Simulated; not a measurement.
# GeSe (Fm-3m): reference runs

Reference runs on GeSe: the cell as given and a disturbed copy.

All numbers are computed with an electronic-structure code; they aren't measurements. Logs are shortened: lines on timing, memory, paths and dates and some standing lists are left out, and cuts for length are marked.

### 1 The structure

It takes space group Fm-3m (No. 225, cubic). The conventional cell has a = 5.617 Å, b = 5.617 Å, c = 5.617 Å, α = 90.00°, β = 90.00°, γ = 90.00°. Around Se (site symmetry m-3m) lie 6 Ge at 2.81 Å. Around Ge (site symmetry m-3m) lie 6 Se at 2.81 Å.

Measurements of this composition are mostly on another form, of space group No. 62.

### 2 Single point, PBE

Input file input.yaml:

```yaml
crystal:
  lattice:
    - [0.0, 2.8084536552, 2.8084536552]
    - [2.8084536552, 0.0, 2.8084536552]
    - [2.8084536552, 2.8084536552, 0.0]
  atoms:
    - { symbol: Se, position: [0.5, 0.5, 0.5] }
    - { symbol: Ge, position: [0.0, 0.0, 0.0] }
kpoints:
  mp_grid: { grid: [8, 8, 8] }
scf:
  occupations: { method: fermi_dirac, width: 0.05 }
hamiltonian:
  xc: pbe
  pseudopotentials: { kind: all_electron, lapw: { basis_error: 0.001 } }
output:
  forces: true
  stress: true
  eigenvalues: true
  populations: true
```

Potentials or basis: all-electron LAPW, scalar-relativistic.

Run with:

```sh
> dft run input.yaml --threads 1 --pin off --max-ram 2560MiB --backend cpu --events-out ev --progress --plain --runs-dir out
```

Output:

```text
Warning: RAYON_NUM_THREADS=1 ignored (pool sized by the plan → 1); use --threads N
Se: projections on atomic orbitals take those of the free atom 1s2 2s2 2p6 3s2 3p6 3d10 4s2 4p4, of charge +0.00 (hamiltonian.pseudopotentials.projection_atoms)
Ge: projections on atomic orbitals take those of the free atom 1s2 2s2 2p6 3s2 3p6 3d10 4s2 4p2, of charge +0.00 (hamiltonian.pseudopotentials.projection_atoms)
LAPW: plane waves up to 7.466 Å⁻¹, error target 1.0e-3 eV per atom; small_component_spin mean_spin; Ge in spheres of 1.428 Å, 22 of its electrons in bands, Dirac shells []; Se in spheres of 1.380 Å, 24 of its electrons in bands, Dirac shells [] (how accurate: hamiltonian.pseudopotentials.lapw.basis_error, Limitations)
Engine: dft, x86_64-unknown-linux-gnu
Pseudopotentials: kind: all_electron
Pseudopotential: Se, LAPW, valence charge 24, lapw/all_electron/scalar/gaussian/Se, Koelling and Harmon's equation, gaussian nucleus
Pseudopotential: Ge, LAPW, valence charge 22, lapw/all_electron/scalar/gaussian/Ge, Koelling and Harmon's equation, gaussian nucleus
Functional definition: PBE
  parameter kappa = 0.804
  parameter beta = 0.06672455060314922
  exchange = pbe_x(kappa = kappa, mu = beta*pi^2/3)
  correlation = pbe_c(beta = beta)
Crystal: 2 atoms, lattice volume = 44.303 Å³
Basis set: ecut = 212.3632268315332 eV, 331 PW (Γ), exchange–correlation at level 2
Bands: 28, of which v1, the nominal top of the filled ones, is band 23 counted from 1 (22 counted from 0)
Symmetry: 48 space group operations
Space group: Fm-3m (ITA 225), of the structure as read, at distance tolerance 3.5e-5 Å
k-points: 29 of 512
Non-local potential: Se, projectors of the file, none
Non-local potential: Ge, projectors of the file, none
Initial density: superposition of atomic densities (chi_scale 0.1, normalization cell, long waves kept (reshape's long-wave potential 0.00 eV rms))
Initial wavefunctions: plane waves of lowest kinetic energy (no species holds an atomic orbital)
Functional: x = pbe(κ = 0.804, μ = 0.2195149727645171), c = pbe(β = 0.06672455060314922)
iter 1 solved again at ethr=6.72e-4 eV; its pass at ethr=1.00e-1 eV (dr2=3.09e-1 eV) is discarded
SCF iter   1: F=—  HF=-123242.482942 eV  |F-HF|=—  |Δ(HF+E_count)|=         —  Δρ=1.94e-2  dr2=3.09e-1  ethr=6.72e-4  ⟨swp⟩=2.3  Hψ=5148  notcnv=0
preconditioner: auto → Kerker (q_TF=auto, 2.745 Å⁻¹)  [metal: Δε(μ)=0.067 eV  Ē_g=20.384 eV  σ=0.050 eV  W_gap=0.32  n_scr=14 (ndim 8)  ℏωp=24.9 eV  f_vac=0.029  D(μ)=0.14/eV (n_scr^D=0)]
SCF iter   2: F=—  HF=-123242.402775 eV  |F-HF|=—  |Δ(HF+E_count)|=   8.02e-2  Δρ=1.11e-2  dr2=9.97e-2  ethr=6.72e-4  ⟨swp⟩=2.0  Hψ=2552  notcnv=0
preconditioner: auto → none  [insulator: Δε(μ)=0.118 eV  Ē_g=20.586 eV  σ=0.050 eV  W_gap=0.53  n_scr=14 (ndim 8)  ℏωp=24.9 eV  f_vac=0.038  D(μ)=0.11/eV (n_scr^D=0)  ε∞_Penn≈2.5]
iter 3 solved again at ethr=4.35e-6 eV; its pass at ethr=2.17e-4 eV (dr2=2.00e-3 eV) is discarded
SCF iter   3: F=—  HF=-123242.394834 eV  |F-HF|=—  |Δ(HF+E_count)|=   7.94e-3  Δρ=2.46e-3  dr2=2.00e-3  ethr=4.35e-6  ⟨swp⟩=2.0  Hψ=4159  notcnv=0
SCF iter   4: F=—  HF=-123242.398557 eV  |F-HF|=—  |Δ(HF+E_count)|=   3.72e-3  Δρ=8.20e-4  dr2=3.43e-4  ethr=4.35e-6  ⟨swp⟩=2.9  Hψ=2497  notcnv=0
SCF iter   5: F=—  HF=-123242.397136 eV  |F-HF|=—  |Δ(HF+E_count)|=   1.42e-3  Δρ=4.23e-4  dr2=1.17e-4  ethr=7.46e-7  ⟨swp⟩=2.3  Hψ=2418  notcnv=0
SCF iter   6: F=—  HF=-123242.397139 eV  |F-HF|=—  |Δ(HF+E_count)|=   2.83e-6  Δρ=6.69e-5  dr2=3.04e-6  ethr=2.54e-7  ⟨swp⟩=2.0  Hψ=2409  notcnv=0
SCF iter   7: F=—  HF=-123242.397138 eV  |F-HF|=—  |Δ(HF+E_count)|=   4.90e-7  Δρ=1.35e-5  dr2=8.07e-8  ethr=6.61e-9  ⟨swp⟩=2.1  Hψ=2410  notcnv=0
SCF iter   8: F=-123242.397139 eV  HF=-123242.397139 eV  |F-HF|=7.93e-9  |Δ(HF+E_count)|=   1.01e-7  Δρ=2.86e-6  dr2=2.27e-9  ethr=1.75e-10  ⟨swp⟩=3.0  Hψ=2544  notcnv=0
SCF 1 converged in 8 iterations: F = -123242.397139 eV  dr2 = 2.27e-9
SCF converged after 8 iterations
Free energy (F): -123242.397139 eV
Harris-Foulkes:  -123242.397139 eV  (|F-HF|=7.93e-9)
Internal energy: -123242.396344 eV  (E = F + TS)
E sigma→0 (E₀):  -123242.396741 eV
Entropy (-TS):   -0.000794 eV (-0.397 meV/atom)
Fermi energy:    10.821695 eV
--- Per-component energies (eV) ---
  E_band       = -2602.622863
  E_kinetic    = 126008.178684
  E_xc         = -4564.908143
  E_electrostatic = -244685.666886  (all electrons and nuclei)
  E_smearing   = -0.000794  (= −TS)
  E_closure    = 0.000000  (closes the sum)
  E_atoms      = -123233.971925  (free atoms, spherical and without spin; not in F)
  Σ components = -123242.397139   (vs F -123242.397139, Δ=0.00e0)
  Basis errors (estimates in eV, not in F): energy 3.5e-4 per atom: plane waves 3.2e-4 (1.8e-4 summed), levels above the bands 7.7e-54, relativity 4.1e-8, radial functions 3.1e-5, core shells 7.3e-14; eigenvalues (radial functions only) 4.1e-6; not estimated: angular momenta, meshes, grids; target (lapw.basis_error) 1.0e-3; muffin-tin radii Ge 1.428 Å, Se 1.380 Å
--- Forces (eV/Å), atoms counted from 1 ---
  atom   1  Se     0.00000000    -0.00000000    -0.00000000
  atom   2  Ge    -0.00000000    -0.00000000     0.00000000
  max |Σ_I F_I| component: 8.22e-31 eV/Å
--- Stress (GPa, compression-positive) ---
        1.492304      -0.000000      -0.000000
       -0.000000       1.492304      -0.000000
       -0.000000      -0.000000       1.492304
  P = ⅓ Tr σ = 1.4923 GPa (14.923 kbar)
--- Band table (eV; the first three rows and the last of 29) ---
  k-point 0: bands = ["-197.6727", "-153.5642", "-137.1394", "-137.1394", "-137.1394", "-100.6957", "-100.6957", "-100.6957", "-37.3520", "-37.3520", "-37.3505", "-37.3505", "-37.3505", "-14.4451", "-14.4451", "-14.4435", "-14.4435", "-14.4435", "-4.1974", "5.2342", "8.4002", "8.4002", "8.4002", "14.8042", "14.8042", "14.8042", "16.7142", "16.7142"]
  k-point 1: bands = ["-197.6727", "-153.5642", "-137.1394", "-137.1394", "-137.1394", "-100.6957", "-100.6957", "-100.6957", "-37.3519", "-37.3519", "-37.3505", "-37.3505", "-37.3505", "-14.4454", "-14.4454", "-14.4433", "-14.4429", "-14.4429", "-4.0433", "4.4889", "8.4096", "8.4096", "8.8861", "14.0032", "14.0032", "14.0462", "16.7288", "17.1313"]
  k-point 2: bands = ["-197.6727", "-153.5642", "-137.1394", "-137.1394", "-137.1394", "-100.6958", "-100.6957", "-100.6957", "-37.3519", "-37.3519", "-37.3505", "-37.3504", "-37.3504", "-14.4465", "-14.4465", "-14.4430", "-14.4411", "-14.4411", "-3.6118", "3.0753", "8.4619", "8.4619", "9.6115", "12.7189", "12.7189", "12.7710", "17.2579", "18.2872"]
  k-point 28: bands = ["-197.6727", "-153.5642", "-137.1394", "-137.1394", "-137.1394", "-100.6958", "-100.6958", "-100.6957", "-37.3520", "-37.3518", "-37.3504", "-37.3504", "-37.3501", "-14.4521", "-14.4448", "-14.4413", "-14.4413", "-14.4365", "-2.3023", "2.3631", "5.2204", "5.2204", "9.7842", "11.8409", "16.2498", "16.2498", "17.9632", "17.9632"]
--- Löwdin populations: 2 sites ---
  site symbol       q [e]
     0     Se     34.0984
     1     Ge     31.8439
  spilling = 0.000875 (of n_electrons = 66.000000)
```

populations.tsv:

```text
# site	symbol	l	j	q
# orbitals = lowdin
# n_electrons = 66.000000
# spilling = 0.000875
# projection_atom_Se: 1s2 2s2 2p6 3s2 3p6 3d10 4s2 4p4
# projection_atom_Ge: 1s2 2s2 2p6 3s2 3p6 3d10 4s2 4p2
0	Se	0_1S	-	1.999996
0	Se	0_2S	-	1.999798
0	Se	0_3S	-	1.995690
0	Se	0_4S	-	1.798356
0	Se	1_2P	-	5.999997
0	Se	1_3P	-	5.998971
0	Se	1_4P	-	4.306128
0	Se	2_3D	-	9.999468
1	Ge	0_1S	-	1.999999
1	Ge	0_2S	-	1.999955
1	Ge	0_3S	-	1.998927
1	Ge	0_4S	-	1.879041
1	Ge	1_2P	-	5.999998
1	Ge	1_3P	-	5.999279
1	Ge	1_4P	-	1.967256
1	Ge	2_3D	-	9.999401
```

It took 6.4 s on 1 thread of Intel Xeon Platinum 8488C (Sapphire Rapids), shared host; peak memory 0.37 GiB.

Results:

```
Free energy            : -123242.3971 eV
Pressure               : 1.5 GPa
Band gap on the k mesh : 0.14 eV, direct
Loewdin charges        : Se -0.10; Ge +0.16 e
```

Levels at points of the mesh, in eV from the valence-band top:
| k point | band 19 | band 20 | band 21 | band 22 | band 23 | band 24 | band 25 | band 26 | band 27 | band 28 |
| --- | --- | --- | --- | --- | --- | --- | --- | --- | --- | --- |
| (0.00, 0.00, 0.00) | -14.95 | -5.52 | -2.35 | -2.35 | -2.35 | 4.05 | 4.05 | 4.05 | 5.96 | 5.96 |
| (0.00, 0.00, -0.50) | -13.47 | -9.55 | -2.11 | -2.11 | 0.00 | 0.14 | 0.60 | 0.60 | 9.37 | 10.83 |
| (0.00, -0.50, -0.50) | -13.16 | -7.37 | -6.43 | -4.21 | -4.21 | 2.78 | 5.60 | 5.60 | 6.92 | 10.85 |

### 3 Single point, PBE (atoms moved at random, drawn with an rms of 0.05 Å)

input.yaml, as its differences from that of step 2:

```diff
@@ -6,4 +6,4 @@
   atoms:
-    - { symbol: Se, position: [0.5, 0.5, 0.5] }
-    - { symbol: Ge, position: [0.0, 0.0, 0.0] }
+    - { symbol: Se, position: [0.509774, 0.481191, 0.504158] }
+    - { symbol: Ge, position: [-0.020541, 0.011487, -0.003574] }
 kpoints:
```

Potentials or basis: all-electron LAPW, scalar-relativistic.

Run with:

```sh
> dft run input.yaml --threads 1 --pin off --max-ram 2560MiB --backend cpu --events-out ev --progress --plain --runs-dir out
```

Output:

```text
Warning: the atoms were moved onto the symmetric positions of the space group found under crystal.symmetry.tolerance 1.0e-5 (fractional; no operation is sought that the atoms, as they stand in a round, miss by more than twice it, and no atom is moved by as much as it), and the run uses the moved positions. Before a round's move an operation carried an atom to 5.34e-5 Å from where it should land, the largest such distance. Atom 0 (counting from 0) moved farthest, by 2.67e-5 Å; the longest move in fractions of the cell, of whichever atom, is 0.82 of the tolerance, in 1 round. To run the atoms as typed, lower crystal.symmetry.tolerance until the operations that they miss are no longer found, or set crystal.symmetry.detect: false (a key that needs symmetry detection or time reversal refuses this as the deck is read). The positions used, in the order of the run's atom list: position: [0.50976925, 0.48118625, 0.50416275]; position: [-0.020536250000000002, 0.011491749999999992, -0.00357874999999997];
Warning: RAYON_NUM_THREADS=1 ignored (pool sized by the plan → 1); use --threads N
Se: projections on atomic orbitals take those of the free atom 1s2 2s2 2p6 3s2 3p6 3d10 4s2 4p4, of charge +0.00 (hamiltonian.pseudopotentials.projection_atoms)
Ge: projections on atomic orbitals take those of the free atom 1s2 2s2 2p6 3s2 3p6 3d10 4s2 4p2, of charge +0.00 (hamiltonian.pseudopotentials.projection_atoms)
LAPW: plane waves up to 7.876 Å⁻¹, error target 1.0e-3 eV per atom; small_component_spin mean_spin; Ge in spheres of 1.372 Å, 22 of its electrons in bands, Dirac shells []; Se in spheres of 1.330 Å, 24 of its electrons in bands, Dirac shells [] (how accurate: hamiltonian.pseudopotentials.lapw.basis_error, Limitations)
[... 9 set-up lines as earlier in the session ...]
Crystal: 2 atoms, lattice volume = 44.303 Å³
Basis set: ecut = 236.32914844794666 eV, 339 PW (Γ), exchange–correlation at level 2
Bands: 28, of which v1, the nominal top of the filled ones, is band 23 counted from 1 (22 counted from 0)
Symmetry: 2 space group operations
Space group: Cm (ITA 8), of the structure as read, at distance tolerance 3.5e-5 Å
k-points: 150 of 512 (time reversal used)
[... 5 set-up lines as earlier in the session ...]
[... 13 lines left out ...]
Free energy (F): -123242.404848 eV
Harris-Foulkes:  -123242.404848 eV  (|F-HF|=2.49e-8)
Internal energy: -123242.404495 eV  (E = F + TS)
E sigma→0 (E₀):  -123242.404671 eV
Entropy (-TS):   -0.000352 eV (-0.176 meV/atom)
Fermi energy:    10.824417 eV
--- Per-component energies (eV) ---
  E_band       = -2602.537930
  E_kinetic    = 126008.407166
  E_xc         = -4564.964652
  E_electrostatic = -244685.847010  (all electrons and nuclei)
  E_smearing   = -0.000352  (= −TS)
  E_closure    = 0.000000  (closes the sum)
  E_atoms      = -123233.971925  (free atoms, spherical and without spin; not in F)
  Σ components = -123242.404848   (vs F -123242.404848, Δ=0.00e0)
  Basis errors (estimates in eV, not in F): energy 3.7e-4 per atom: plane waves 3.4e-4 (1.9e-4 summed), levels above the bands 2.9e-55, relativity 2.2e-8, radial functions 2.9e-5, core shells 2.3e-10; eigenvalues (radial functions only) 2.4e-6; not estimated: angular momenta, meshes, grids; target (lapw.basis_error) 1.0e-3; muffin-tin radii Ge 1.372 Å, Se 1.330 Å
--- Forces (eV/Å), atoms counted from 1 ---
  atom   1  Se    -0.04376583     0.07910007     0.00000000
  atom   2  Ge     0.04376327    -0.07909584     0.00000000
  max |Σ_I F_I| component: 4.22e-6 eV/Å
--- Stress (GPa, compression-positive) ---
        1.753475      -0.236869       0.000000
       -0.236869       1.947728       0.000000
        0.000000       0.000000       1.655539
  P = ⅓ Tr σ = 1.7856 GPa (17.856 kbar)
--- Band table (eV; the first three rows and the last of 150) ---
  k-point 0: bands = ["-197.6899", "-153.5357", "-137.1592", "-137.1555", "-137.1554", "-100.6691", "-100.6677", "-100.6647", "-37.3709", "-37.3698", "-37.3689", "-37.3669", "-37.3659", "-14.4192", "-14.4174", "-14.4167", "-14.4154", "-14.4145", "-4.2196", "5.2536", "8.3424", "8.4107", "8.4154", "14.6497", "14.6632", "14.8384", "16.7138", "16.8690"]
  k-point 1: bands = ["-197.6899", "-153.5357", "-137.1592", "-137.1555", "-137.1554", "-100.6691", "-100.6677", "-100.6647", "-37.3709", "-37.3698", "-37.3689", "-37.3669", "-37.3659", "-14.4194", "-14.4174", "-14.4168", "-14.4149", "-14.4141", "-4.0655", "4.4980", "8.3820", "8.4101", "8.8787", "13.8909", "13.9773", "14.1416", "16.7088", "17.1490"]
  k-point 2: bands = ["-197.6899", "-153.5357", "-137.1592", "-137.1555", "-137.1554", "-100.6691", "-100.6677", "-100.6647", "-37.3709", "-37.3697", "-37.3688", "-37.3670", "-37.3658", "-14.4203", "-14.4184", "-14.4161", "-14.4133", "-14.4129", "-3.6340", "3.0739", "8.4190", "8.4478", "9.6083", "12.7000", "12.7537", "12.8573", "17.2270", "18.2607"]
  k-point 149: bands = ["-197.6899", "-153.5357", "-137.1592", "-137.1555", "-137.1554", "-100.6691", "-100.6677", "-100.6647", "-37.3709", "-37.3698", "-37.3685", "-37.3671", "-37.3655", "-14.4295", "-14.4171", "-14.4139", "-14.4104", "-14.4084", "-2.4396", "3.3856", "4.3270", "6.5132", "6.5954", "13.3923", "16.3953", "16.5205", "17.6609", "21.6068"]
--- Löwdin populations: 2 sites ---
  site symbol       q [e]
     0     Se     34.0901
     1     Ge     31.8521
  spilling = 0.000877 (of n_electrons = 66.000000)
```

populations.tsv:

```text
# site	symbol	l	j	q
# orbitals = lowdin
# n_electrons = 66.000000
# spilling = 0.000877
# projection_atom_Se: 1s2 2s2 2p6 3s2 3p6 3d10 4s2 4p4
# projection_atom_Ge: 1s2 2s2 2p6 3s2 3p6 3d10 4s2 4p2
0	Se	0_1S	-	1.999996
0	Se	0_2S	-	1.999794
0	Se	0_3S	-	1.995600
0	Se	0_4S	-	1.796174
0	Se	1_2P	-	5.999997
0	Se	1_3P	-	5.998953
0	Se	1_4P	-	4.300081
0	Se	2_3D	-	9.999459
1	Ge	0_1S	-	1.999999
1	Ge	0_2S	-	1.999953
1	Ge	0_3S	-	1.998881
1	Ge	0_4S	-	1.876019
1	Ge	1_2P	-	5.999998
1	Ge	1_3P	-	5.999266
1	Ge	1_4P	-	1.978611
1	Ge	2_3D	-	9.999353
```

It took 39 s on 1 thread of Intel Xeon Platinum 8488C (Sapphire Rapids), shared host; peak memory 0.56 GiB.

What came out:

```yaml
Free_energy: -123242.4048 eV
Pressure: 1.8 GPa
Largest_force: 0.090 eV/Å
Band_gap_on_the_k_mesh: 0.17 eV, direct
Loewdin_charges: Se -0.09; Ge +0.15 e
```

Forces on the atoms (eV/Å):
```
Se  -0.044  0.079  0.000
Ge   0.044 -0.079  0.000
```

A k mesh can miss the band edges.
